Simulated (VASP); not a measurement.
TiS, 2 atoms in the cell. The structure is hexagonal, space group P-6m2 (No. 187). The conventional cell has a = 3.267 Å, b = 3.267 Å, c = 3.217 Å, α = 90.00°, β = 90.00°, γ = 120.00°. Ti (site symmetry -6m2) is surrounded by 6 S at 2.48 Å. S (site symmetry -6m2) has 6 Ti at 2.48 Å as nearest neighbours. The cell comes from a database or a generator and needn't be the stable form of this composition.

```yaml
Program: VASP 6.6.1
Task: single point
Functional: PBE
Potentials_or_basis: VASP PAW PBE potentials, release 64 (Ti_sv, S)
Cutoff: 520 eV
k_mesh: 6 × 6 × 6
Occupations: gaussian, width 0.1 eV
Spin: collinear spin, typed start
Starting_moments: "[1.0, 0.0] μB"
Dipole_correction: no
Further_INCAR_settings: ALGO = Normal; EDIFF = 1e-07; NBANDS = 20
```

Potentials or basis: VASP PAW PBE potentials, release 64 (Ti_sv, S).

The run is started by

```sh
$ cat potpaw_PBE.64/Ti_sv/POTCAR potpaw_PBE.64/S/POTCAR > POTCAR
$ mpirun -np 1 vasp_std > vasp.out
```

Hardware: 1 thread of Intel(R) Xeon(R) Platinum 8559C (Emerald Rapids), on a shared host.

Q: How long does it take, and how much memory?

A: Wall time 16 s on 1 thread of Intel(R) Xeon(R) Platinum 8559C (Emerald Rapids) (shared host), peak memory 0.15 GiB. Counts: scf iterations 16, k points 28.
